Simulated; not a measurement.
Input, command and steps of a relaxation.

```yaml
crystal:
  lattice:
    - [3.9631646486, 0.0, 0.0]
    - [0.0, 10.1659620995, 0.0]
    - [0.0, 0.0, 5.7773271934]
  atoms:
    - { symbol: "Y", position: [0.0, 0.3091390861, 0.25] }
    - { symbol: "Y", position: [0.5, 0.1908609139, 0.75] }
    - { symbol: "Y", position: [0.5, 0.8091390861, 0.25] }
    - { symbol: "Y", position: [0.0, 0.6908609139, 0.75] }
    - { symbol: Al, position: [0.0, 0.0, 0.0] }
    - { symbol: Al, position: [0.0, 0.0, 0.5] }
    - { symbol: Al, position: [0.5, 0.5, 0.0] }
    - { symbol: Al, position: [0.5, 0.5, 0.5] }
    - { symbol: Ge, position: [0.5, 0.1050338569, 0.25] }
    - { symbol: Ge, position: [0.0, 0.3949661431, 0.75] }
    - { symbol: Ge, position: [0.0, 0.6050338569, 0.25] }
    - { symbol: Ge, position: [0.5, 0.8949661431, 0.75] }
basis:
  ecutwfc: 420
kpoints:
  mp_grid: { grid: [10, 4, 6] }
hamiltonian:
  xc: pbesol
scf:
  occupations: { method: gaussian, width: 0.1 }
output:
  forces: true
  stress: true
  eigenvalues: true
relax:
  adjacent_minimum: "off"
  f_tol: 0.008
  max_steps: 40
  cell: { stress_tol: 0.015, fix: [a, b, gamma] }
```

```bash
dft run input.yaml --threads 1 --pin off --max-ram 2560MiB --backend cpu --events-out ev --progress --plain --runs-dir out
```

All numbers below come from DFT PBEsol, scalar-relativistic, plane waves, PAW.

Of 4 frames 3 are shown, positions in Å and forces in eV/Å; the SCF threshold varies from step to step. Steps run on the plane waves of an earlier cell, with a Pulay correction in the pressure. The basis is chosen afresh for the last frame, the zero of the energies, and at times for earlier ones too; energy and pressure can step there, also at an unchanged geometry. Where two frames share a geometry here, they differ by under 2 meV/atom and 0.3 GPa.

```xyz
12
Lattice="3.9632 0.0000 0.0000 0.0000 10.1660 0.0000 0.0000 0.0000 5.7773" Properties=species:S:1:pos:R:3:forces:R:3 pbc="T T T" step=1 free_energy_over_end_meV_per_atom=0.25 pressure_GPa=2.02
Y     0.0000    3.1427    1.4443    0.0000    0.0054    0.0000
Y     1.9816    1.9403    4.3330    0.0000   -0.0054    0.0000
Y     1.9816    8.2257    1.4443    0.0000    0.0054    0.0000
Y     0.0000    7.0233    4.3330    0.0000   -0.0054    0.0000
Al    0.0000    0.0000    0.0000    0.0000    0.0000    0.0000
Al    0.0000    0.0000    2.8887    0.0000    0.0000    0.0000
Al    1.9816    5.0830    0.0000    0.0000    0.0000    0.0000
Al    1.9816    5.0830    2.8887    0.0000    0.0000    0.0000
Ge    1.9816    1.0678    1.4443    0.0000   -0.0614    0.0000
Ge    0.0000    4.0152    4.3330    0.0000    0.0614    0.0000
Ge    0.0000    6.1508    1.4443    0.0000   -0.0614    0.0000
Ge    1.9816    9.0982    4.3330    0.0000    0.0614    0.0000
12
Lattice="3.9632 0.0000 0.0000 0.0000 10.1660 0.0000 0.0000 0.0000 5.7361" Properties=species:S:1:pos:R:3:forces:R:3 pbc="T T T" step=2 free_energy_over_end_meV_per_atom=0.16 pressure_GPa=2.68
Y     0.0000    3.1342    1.4340    0.0000   -0.0006    0.0000
Y     1.9816    1.9488    4.3021    0.0000    0.0006    0.0000
Y     1.9816    8.2171    1.4340    0.0000   -0.0006    0.0000
Y     0.0000    7.0318    4.3021    0.0000    0.0006    0.0000
Al    0.0000    0.0000    0.0000    0.0000    0.0000    0.0000
Al    0.0000    0.0000    2.8681    0.0000    0.0000    0.0000
Al    1.9816    5.0830    0.0000    0.0000    0.0000    0.0000
Al    1.9816    5.0830    2.8681    0.0000    0.0000    0.0000
Ge    1.9816    1.0547    1.4340    0.0000    0.0229    0.0000
Ge    0.0000    4.0283    4.3021    0.0000   -0.0229    0.0000
Ge    0.0000    6.1377    1.4340    0.0000    0.0229    0.0000
Ge    1.9816    9.1113    4.3021    0.0000   -0.0229    0.0000
12
Lattice="3.9632 0.0000 0.0000 0.0000 10.1660 0.0000 0.0000 0.0000 5.7573" Properties=species:S:1:pos:R:3:forces:R:3 pbc="T T T" step=4 free_energy_over_end_meV_per_atom=0.00 pressure_GPa=2.34
Y     0.0000    3.1371    1.4393    0.0000   -0.0014    0.0000
Y     1.9816    1.9458    4.3179    0.0000    0.0014    0.0000
Y     1.9816    8.2201    1.4393    0.0000   -0.0014    0.0000
Y     0.0000    7.0288    4.3179    0.0000    0.0014    0.0000
Al    0.0000    0.0000    0.0000    0.0000    0.0000    0.0000
Al    0.0000    0.0000    2.8786    0.0000    0.0000    0.0000
Al    1.9816    5.0830    0.0000    0.0000    0.0000    0.0000
Al    1.9816    5.0830    2.8786    0.0000    0.0000    0.0000
Ge    1.9816    1.0583    1.4393    0.0000   -0.0028    0.0000
Ge    0.0000    4.0246    4.3179    0.0000    0.0028    0.0000
Ge    0.0000    6.1413    1.4393    0.0000   -0.0028    0.0000
Ge    1.9816    9.1076    4.3179    0.0000    0.0028    0.0000
```

It took 4.8 min on 1 thread of Arm Neoverse V2, with other jobs on the host, peak memory 1 GiB.